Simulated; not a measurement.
# Fe (Im-3m): further runs

One crystal, Fe, is run at these levels: PBEsol; tasks: single point.

All numbers are computed with an electronic-structure code; they aren't measurements. Logs are shortened: lines on timing, memory, paths and dates and some standing lists are left out, and cuts for length are marked.

## 1. The crystal as given

Symmetry: Im-3m, No. 229, cubic system. Conventional cell: a = 2.886 Å, b = 2.886 Å, c = 2.886 Å, α = 90.00°, β = 90.00°, γ = 90.00°. Around Fe (site symmetry m-3m) lie 8 Fe at 2.50 Å.

## 2. Single point, PBEsol, collinear spin, ferromagnetic start

Contents of input.yaml:

```yaml
crystal:
  lattice:
    - [-1.443, 1.443, 1.443]
    - [1.443, -1.443, 1.443]
    - [1.443, 1.443, -1.443]
  atoms:
    - { symbol: Fe, position: [0.0, 0.0, 0.0], spin: 3.0 }
kpoints:
  mp_grid: { grid: [13, 13, 13] }
scf:
  occupations: { method: fermi_dirac, width: 0.05 }
hamiltonian:
  xc: pbesol
  pseudopotentials: { kind: all_electron, lapw: { basis_error: 0.001 } }
magnetization:
  spin_polarized: true
output:
  forces: true
  stress: true
  eigenvalues: true
```

Potentials or basis: all-electron LAPW, scalar-relativistic.

Launch:

```bash
$ dft run input.yaml --threads 2 --pin off --max-ram 6144MiB --backend cpu --events-out ev --progress --plain --runs-dir out
```

Output:

```text
Warning: RAYON_NUM_THREADS=2 ignored (pool sized by the plan → 2); use --threads N
LAPW: plane waves up to 8.912 Å⁻¹, error target 1.0e-3 eV per atom; small_component_spin mean_spin; Fe in spheres of 1.250 Å, 16 of its electrons in bands, Dirac shells [] (how accurate: hamiltonian.pseudopotentials.lapw.basis_error, Limitations)
Engine: dft, aarch64-unknown-linux-gnu
Pseudopotentials: kind: all_electron
Pseudopotential: Fe, LAPW, valence charge 16, lapw/all_electron/scalar/gaussian/Fe, Koelling and Harmon's equation, gaussian nucleus
Functional definition: PBEsol
  exchange = pbesol_x
  correlation = pbesol_c
Crystal: 1 atoms, lattice volume = 12.019 Å³
Basis set: ecut = 302.62639679349064 eV, 141 PW (Γ), exchange–correlation at level 2
Bands: 14, of which v1, the nominal top of the filled ones, is band 8 counted from 1 (7 counted from 0)
Symmetry: 48 space group operations
Space group: Im-3m (ITA 229), of the structure as read, at distance tolerance 2.3e-5 Å
Magnetic group: BNS 229.140 (UNI 1642), of the structure as read, at distance tolerance 2.3e-5 Å
k-points: 84 of 2197
Non-local potential: Fe, projectors of the file, none
Initial density: superposition of atomic densities (chi_scale 0.1, normalization cell)
Starting moments: Σ|m| = 3 μB on 1 of 1 site
Initial wavefunctions: plane waves of lowest kinetic energy (no species holds an atomic orbital)
Functional: x = pbesol(κ = 0.804, μ = 0.12345679012345678), c = pbesol(β = 0.046)
iter 1 solved again at ethr=3.23e-5 eV; its pass at ethr=1.00e-1 eV (dr2=5.17e-3 eV) is discarded
SCF iter   1: F=—  HF=-34602.318955 eV  |F-HF|=—  |Δ(HF+E_count)|=         —  Δρ=2.55e-2 (↑2.55e-2 ↓2.42e-2)  dr2=5.26e-3  dr2_m=6.51e-2  M=2.430 μB ∫|m|=2.457 μB  β_m=0.30  ethr=3.23e-5  ⟨swp⟩=3.4  Hψ=18106  notcnv=0
Mixer restart at iter 1: flushing history
preconditioner: auto → none  [metal: Δε(μ)=0.015 eV  Ē_g=14.494 eV  σ=0.050 eV  W_gap=0.07  n_scr=0 (ndim 8)  ℏωp=30.3 eV  f_vac=0.000  D(μ)=1.20/eV (n_scr^D=12)]
SCF iter   2: F=—  HF=-34602.347005 eV  |F-HF|=—  |Δ(HF+E_count)|=   2.81e-2  Δρ=1.69e-2 (↑1.69e-2 ↓1.68e-2)  dr2=1.12e-3  dr2_m=3.06e-2  M=2.435 μB ∫|m|=2.475 μB  β_m=0.48  ethr=3.23e-5  ⟨swp⟩=2.1  Hψ=6539  notcnv=0
SCF iter   3: F=—  HF=-34602.396340 eV  |F-HF|=—  |Δ(HF+E_count)|=   4.93e-2  Δρ=1.16e-2 (↑1.16e-2 ↓1.06e-2)  dr2=1.39e-3  dr2_m=1.28e-2  M=2.298 μB ∫|m|=2.380 μB  β_m=0.49  ethr=6.99e-6  ⟨swp⟩=3.0  Hψ=7402  notcnv=0
iter 4 solved again at ethr=1.93e-7 eV; its pass at ethr=6.99e-6 eV (dr2=3.09e-5 eV) is discarded
SCF iter   4: F=—  HF=-34602.401415 eV  |F-HF|=—  |Δ(HF+E_count)|=   5.08e-3  Δρ=1.00e-3 (↑9.15e-4 ↓1.00e-3)  dr2=3.09e-5  dr2_m=8.13e-5  M=2.250 μB ∫|m|=2.371 μB  β_m=0.71  ethr=1.93e-7  ⟨swp⟩=2.0  Hψ=11745  notcnv=0
SCF iter   5: F=—  HF=-34602.402911 eV  |F-HF|=—  |Δ(HF+E_count)|=         —  Δρ=2.02e-4 (↑2.02e-4 ↓1.22e-4)  dr2=8.89e-7  dr2_m=2.68e-6  M=2.257 μB ∫|m|=2.373 μB  β_m=0.86  ethr=1.93e-7  ⟨swp⟩=3.0  Hψ=6456  notcnv=0
the basis was enlarged: its passes take 1.1 MiB over the memory plan, 2 of 2 planned eigensolver slots
SCF iter   6: F=—  HF=-34602.402923 eV  |F-HF|=—  |Δ(HF+E_count)|=   1.18e-5  Δρ=1.89e-4 (↑1.86e-4 ↓1.89e-4)  dr2=4.18e-8  dr2_m=3.86e-6  M=2.255 μB ∫|m|=2.371 μB  β_m=0.87  ethr=5.56e-9  ⟨swp⟩=3.0  Hψ=6528  notcnv=0
SCF iter   7: F=—  HF=-34602.402920 eV  |F-HF|=—  |Δ(HF+E_count)|=   3.32e-6  Δρ=3.83e-5 (↑3.83e-5 ↓3.30e-5)  dr2=3.65e-9  dr2_m=1.38e-7  M=2.253 μB ∫|m|=2.369 μB  β_m=0.94  ethr=2.61e-10  ⟨swp⟩=3.0  Hψ=6812  notcnv=0
SCF iter   8: F=—  HF=-34602.402922 eV  |F-HF|=—  |Δ(HF+E_count)|=   2.02e-6  Δρ=2.87e-5 (↑2.87e-5 ↓2.56e-5)  dr2=8.42e-9  dr2_m=7.82e-8  M=2.254 μB ∫|m|=2.369 μB  β_m=0.82  ethr=2.28e-11  ⟨swp⟩=3.9  Hψ=7322  notcnv=0
SCF iter   9: F=—  HF=-34602.402922 eV  |F-HF|=—  |Δ(HF+E_count)|=   4.17e-8  Δρ=2.91e-6 (↑2.91e-6 ↓1.73e-6)  dr2=1.91e-10  dr2_m=5.55e-10  M=2.253 μB ∫|m|=2.369 μB  β_m=0.91  ethr=2.28e-11  ⟨swp⟩=3.0  Hψ=6590  notcnv=0
SCF iter  10: F=-34602.402922 eV  HF=-34602.402922 eV  |F-HF|=3.64e-11  |Δ(HF+E_count)|=   6.80e-9  Δρ=3.51e-7 (↑2.98e-7 ↓3.51e-7)  dr2=4.74e-12  dr2_m=9.81e-12  M=2.253 μB ∫|m|=2.369 μB  ethr=1.20e-12  ⟨swp⟩=3.0  Hψ=6392  notcnv=0
SCF 1 converged in 10 iterations: F = -34602.402922 eV  dr2 = 4.74e-12
SCF converged after 10 iterations
Magnetization: 2.2535 μB (9.1267 up, 6.8733 down)
Absolute magnetization: 2.3693 μB (∫|ρ↑−ρ↓|)
Spin contamination: 0.0382 ħ² per cell (⟨S²⟩ above its minimum at these occupations)
Per-site moments (μB) at R_I (Å): [(2.307874138704342, 1.2496746390393352)]
Free energy (F): -34602.402922 eV
Harris-Foulkes:  -34602.402922 eV  (|F-HF|=3.64e-11)
Internal energy: -34602.392801 eV  (E = F + TS)
E sigma→0 (E₀):  -34602.397861 eV
Entropy (-TS):   -0.010120 eV (-10.120 meV/atom)
Fermi energy:    17.220617 eV
--- Per-component energies (eV) ---
  E_band       = -229.163938
  E_kinetic    = 35070.910885
  E_xc         = -1489.629275
  E_electrostatic = -68183.674411  (all electrons and nuclei)
  E_smearing   = -0.010120  (= −TS)
  E_closure    = 0.000000  (closes the sum)
  E_atoms      = -34592.699444  (free atoms, spherical and without spin; not in F)
  Σ components = -34602.402922   (vs F -34602.402922, Δ=0.00e0)
  Basis errors (estimates in eV, not in F): energy 2.6e-4 per atom: plane waves 2.3e-4 (1.2e-4 summed), levels above the bands 2.8e-174, relativity 3.9e-8, radial functions 2.9e-5, core shells 3.7e-9; eigenvalues (radial functions only) 3.4e-5; not estimated: angular momenta, meshes, grids; target (lapw.basis_error) 1.0e-3; muffin-tin radii Fe 1.250 Å
--- Forces (eV/Å), atoms counted from 1 ---
  atom   1  Fe     0.00000000    -0.00000000    -0.00000000
  max |Σ_I F_I| component: 2.30e-31 eV/Å
--- Stress (GPa, compression-positive) ---
      -18.104929       0.000000       0.000000
        0.000000     -18.104929      -0.000000
        0.000000      -0.000000     -18.104929
  P = ⅓ Tr σ = -18.1049 GPa (-181.049 kbar)
--- Band table (eV; the first three rows and the last of 168) ---
  k-point 0 ↑: bands = ["-70.4922", "-36.4601", "-36.4601", "-36.4601", "8.9817", "15.0280", "15.0280", "15.0280", "16.1801", "16.1801", "41.0237", "41.0237", "41.0237", "46.1905"]
  k-point 1 ↑: bands = ["-70.4886", "-36.4802", "-36.4669", "-36.4601", "9.2161", "14.9662", "15.0221", "15.1501", "16.1205", "16.1849", "39.6196", "40.6960", "40.8771", "45.2464"]
  k-point 2 ↑: bands = ["-70.4786", "-36.5355", "-36.4855", "-36.4600", "9.8919", "14.7978", "14.9733", "15.4990", "16.0172", "16.2015", "36.6085", "39.5095", "40.5537", "42.9567"]
  k-point 83 ↓: bands = ["-67.6888", "-34.0976", "-34.0939", "-34.0939", "14.5515", "14.5721", "19.4360", "19.4360", "19.5281", "26.2315", "27.1755", "27.1755", "33.4019", "33.8554"]
```

Wall time 8.1 s (2 threads of Arm Neoverse V2, shared host); peak memory 0.34 GiB.

What came out:

```
Free energy            : -34602.4029 eV
Pressure               : -18.1 GPa
Band gap on the k mesh : none (metal or under the smearing width)
Net moment             : 2.25 μB per cell
Absolute moment        : 2.37 μB per cell
Site moments           : Fe +2.31 μB
```

## 3. Single point, PBEsol

input.yaml: that of step 2 with these lines changed.

```diff
@@ -6,3 +6,3 @@
   atoms:
-    - { symbol: Fe, position: [0.0, 0.0, 0.0], spin: 3.0 }
+    - { symbol: Fe, position: [0.0, 0.0, 0.0] }
 kpoints:
@@ -14,4 +14,2 @@
   pseudopotentials: { kind: all_electron, lapw: { basis_error: 0.001 } }
-magnetization:
-  spin_polarized: true
 output:
```

Potentials or basis: all-electron LAPW, scalar-relativistic.

Launch:

```bash
$ dft run input.yaml --threads 2 --pin off --max-ram 6144MiB --backend cpu --events-out ev --progress --plain --runs-dir out
```

It took 2.5 s on 2 threads of Arm Neoverse V2, shared host; peak memory 0.25 GiB.

It converged, with:

```yaml
Free_energy: -34601.8432 eV
Pressure: -35.0 GPa
Band_gap_on_the_k_mesh: none (metal or under the smearing width)
```

Levels at points of the mesh, in eV from the Fermi level:
```tsv
k point	band 5	band 6	band 7	band 8	band 9	band 10	band 11	band 12
(0.00, 0.00, 0.00)	-8.24	-1.49	-1.49	-1.49	-0.04	-0.04	23.66	23.66
```

Caveat: the pressure on the cell as given is tens of GPa; the run has no spin polarisation. Spin polarisation is off, so any magnetic state and its effect on volume and gap are missing.
